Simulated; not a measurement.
Theory: DFT PBE, scalar-relativistic, plane waves, PAW, and for the lanthanide a 4f-in-core norm-conserving potential. All cells share a 660 eV cutoff and Γ-centred k meshes spaced about 0.3 Å⁻¹ or finer (0.25 for metals, 2π included). No spin polarisation.

A is a structure of NdGa2 on record, a cell as deposited in COD. B is the lowest cell that a search over 20 trial structures found without seeing A, relaxed at this level.

A. Space group P6/mmm (No. 191), hexagonal, a = 4.283 Å, c = 4.284 Å. Nd has 12 Ga at 3.27 Å and 8 Nd at 4.28 Å; around Ga lie 3 Ga at 2.47 Å and 6 Nd at 3.27 Å.

B. Space group P6/mmm (No. 191), hexagonal, a = 4.278 Å, c = 4.274 Å. Nd has 12 Ga at 3.27 Å and 8 Nd at 4.27–4.28 Å; Ga has 3 Ga at 2.47 Å and 6 Nd at 3.27 Å.

Problem. Relax A in the same way. Is it the structure of B, and which is lower?

Solution. A relaxes into the same structure; its volume changes by −0.5 % to 22.58 Å³/atom. The two are level, and the search found it.

Some candidate types were left out of the draw beforehand, so a known form may be missing.

The lanthanide is trivalent by construction, without f bands, f moments or other valences.

Cost: 3 of the runs behind this (PBE cell relaxation; inputs of 3 atoms) took 67 to 98 s of wall time each, on one thread of Intel Xeon Platinum 8259CL (Skylake/Cascade Lake). The hosts were shared with other jobs. The program was a development build.
